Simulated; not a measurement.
Write the native input for the program that does the following.

```
Task                : single point
Functional          : PBE
Potentials or basis : built-in PAW
Cutoff              : 420 eV (not typed: the program's choice for these potentials)
k mesh              : 6 × 9 × 6
Occupations         : gaussian, width 0.015 eV
Spin                : no spin polarisation
```

Crystal: TiAu.

```
Au Ti
1.0
     4.61507    0.00000    0.00000
     0.00000    2.95519    0.00000
     0.00000    0.00000    4.94751
Au Ti
2 2
Direct
  0.75000 0.50000 0.67589
  0.25000 0.50000 0.32411
  0.75000 0.00000 0.17981
  0.25000 0.00000 0.82019
```

The cell is a database's computed one.

These files were run (other wordings do the same):

input.yaml

```yaml
crystal:
  lattice:
    - [4.61507137, 0.0, 0.0]
    - [0.0, 2.9551944, 0.0]
    - [0.0, 0.0, 4.947513]
  atoms:
    - { symbol: Au, position: [0.75, 0.5, 0.67588952] }
    - { symbol: Au, position: [0.25, 0.5, 0.32411048] }
    - { symbol: Ti, position: [0.75, 0.0, 0.17980949] }
    - { symbol: Ti, position: [0.25, 0.0, 0.82019051] }
hamiltonian:
  xc: pbe
  pseudopotentials: { kind: paw }
kpoints:
  mp_grid: { grid: [6, 9, 6] }
scf:
  occupations: { method: gaussian, width: 0.015 }
output:
  forces: true
  stress: true
  eigenvalues: true
```

Potentials or basis: built-in PAW.

The run is started by

```bash
$ dft run input.yaml --threads 2 --pin off --max-ram 5632MiB --backend cpu --events-out ev --progress --plain --runs-dir out
```

Results of the run:

- Pressure: 0.6 GPa
- Largest force: 0.286 eV/Å
- Band gap on the k mesh: none (metal or under the smearing width)

Wall time 1.6 s on 2 threads of AMD EPYC 9R45 96-Core Processor (Zen 5), on a shared host, peak memory 0.51 GiB.
